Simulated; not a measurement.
Crystal: La3AlN.

```
La Al N
1.0
     5.09752    0.00000    0.00000
     0.00000    5.09752    0.00000
     0.00000    0.00000    5.09752
La Al N
3 1 1
Cartesian
  2.5488 0.0000 2.5488
  0.0000 2.5488 2.5488
  2.5488 2.5488 0.0000
  0.0000 0.0000 0.0000
  2.5488 2.5488 2.5488
```

The cell comes from a database or a generator and needn't be the stable form of this composition.

Base run:

| Property | Result |
| --- | --- |
| Program | unnamed code |
| Functional | PBEsol |
| Potentials or basis | built-in PAW |
| Cutoff | 420 eV (not typed: the program's choice for these potentials) |
| k mesh | 5 × 5 × 5 |
| Occupations | fermi-dirac, width 0.05 eV |
| Spin | no spin polarisation |

Its results: band gap on the k mesh none (metal or under the smearing width); pressure -2.6 GPa.

Task: The run is repeated on the same cell with these changes: functional from PBEsol to LDA. What comes out?

Result: Band gap on the k mesh none (metal or under the smearing width); pressure -4.3 GPa.

LDA binds more tightly than PBEsol, so the same cell stands under less pressure.

Caveats: spin-orbit coupling is left out, which moves the levels of the heavy elements; the PAW data sets come from PBE, with cores solved anew for the run's functional, which leaves a small shift of forces and pressure.

Wall-clock times with 5 atoms in the input: PBEsol band structure, 8 s; LDA band structure, 13 s. They ran on 2 threads of Arm Neoverse V1. Launch command: `dft run input.yaml --threads 2 --pin off --max-ram 5632MiB --backend cpu --events-out ev --progress --plain --runs-dir out`. The times give a sense of scale, and aren't a controlled comparison. The hosts were shared, and the program was a development build.
